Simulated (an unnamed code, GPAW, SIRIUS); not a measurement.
## Ta2Se: 3 runs at one level of theory

```
Ta Se
1.0
     3.37500    0.00000    0.00000
     0.00000    3.37500    0.00000
     0.00000    0.00000    9.83200
Ta Se
4 2
Direct
  0.00000 0.50000 0.92240
  0.50000 0.00000 0.07760
  0.00000 0.50000 0.24470
  0.50000 0.00000 0.75530
  0.00000 0.50000 0.63350
  0.50000 0.00000 0.36650
```

Alike in all runs: task single point; functional PBEsol; k mesh 8 × 8 × 3; occupations fermi-dirac, width 0.05 eV; no spin polarisation; no spin-orbit coupling. Pressure is positive in compression and, in plane waves, holds the error of the finite cutoff.

```csv
program and potentials,plane-wave cutoff (eV),notes,pressure (GPa),largest force (eV/Å)
"unnamed code, all-electron LAPW, scalar-relativistic",-,-,-2.86,0.171
"SIRIUS, all-electron FP-LAPW, apw+lo standard",-,-,-,0.159
"GPAW, PAW data sets generated for this functional",600,-,?,?
```

Question: Estimate from the other rows what the run with GPAW, PAW data sets generated for this functional gave.

Answer: Pressure -2.65 GPa; largest force 0.163 eV/Å. The other rows, which needn't bracket it: pressure -2.86; largest force 0.159 to 0.171.
